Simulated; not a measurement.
Several faces are cut from this relaxed crystal of LiHg:

```xyz
2
Lattice="3.3384 0.0000 0.0000 0.0000 3.3384 0.0000 0.0000 0.0000 3.3384" Properties=species:S:1:pos:R:3 pbc="T T T"
Li    0.0000    0.0000    0.0000
Hg    1.6692    1.6692    1.6692
```

Miller indices refer to the conventional cell, a = 3.338 Å, b = 3.338 Å, c = 3.338 Å, α = 90.00°, β = 90.00°, γ = 90.00°.

Computed with DFT PBE, scalar-relativistic, plane waves, PAW. Cutoff 420 eV, Γ-centred meshes, Gaussian smearing of 0.10 eV, no spin polarisation.

All atoms of each slab relax at the bulk's in-plane cell, with a dipole correction; γ is the mean of a slab's two faces. Bonds are neighbours within 10 % of the shortest distances in the bulk.

(1) How do these faces compare: (100), ending in Li and Hg; (110), ending in LiHg?

Faces whose slabs rebuild by over 0.8 Å, distort in their middle or lose their symmetry through the k mesh, and polar cuts of insulators, are left out. Of the terminations computed for a plane the cheapest is shown. Bulk energies on two k meshes leave up to 0.06 J/m² open.

The slabs are thin, so differences under about 0.05 J/m² or 0.1 eV aren't settled, and faces are 1×1 cells, without the reconstructions that some real ones have. Spin-orbit coupling is left out, which matters for the bands of heavy elements.

## Answers

(1) 
```
                      face  planes  thickness (Å)  area (Å²)  cut bonds per Å²  γ as cut (J/m²)  γ relaxed (J/m²)  work function, top (eV)
(100), ending in Li and Hg       8           11.7      11.15             0.359             0.62              0.60                     2.99
     (110), ending in LiHg       5            9.4      15.76             0.254             0.51              0.51                     3.70
```

The order follows the density of bonds that each cut crosses: the fewer, the cheaper the face.

The (110) face is probably the cheaper one, at 0.51 J/m² against 0.60 J/m² for (100), and relaxation hardly affects the comparison. In this CsCl-type structure, (110) is the densest plane and contains both elements, so it cuts fewer Li–Hg contacts per area and leaves no net charge layer at the surface. The energy rises less steeply than the density of cut bonds, as expected for a metal, where the remaining electrons redistribute and strengthen the surface atoms' other bonds. Bond counting therefore gives a plausible order but not a proportional law, and two faces can't test it further.

The lower work function of (100), 2.99 eV against 3.70 eV, suggests that its top face ends in Li. Li donates charge to the more electronegative Hg, and an outer Li layer then forms a dipole that makes it easier for electrons to leave. The Hg end should hold them more tightly. Because the (100) energy averages these two unlike ends, it doesn't show which of them is cheaper under Li-rich or Hg-rich conditions.

Wall-clock times, where recorded: PBE cell relaxation (2 runs, 2 atoms), 5.5 to 6.7 s each; PBE single point (4 runs, 2 to 10 atoms), 0.89 to 40 s each; PBE relaxation (2 runs, 8 to 10 atoms), 69 to 89 s each. They ran on 2 threads of Arm Neoverse V1 or Arm Neoverse V2. Launch command: `dft run input.yaml --threads 2 --pin off --max-ram 5632MiB --backend cpu --events-out ev --progress --plain --runs-dir out`. This isn't a like-for-like benchmark. The hosts were shared, so the times are rough. The program was a development build.
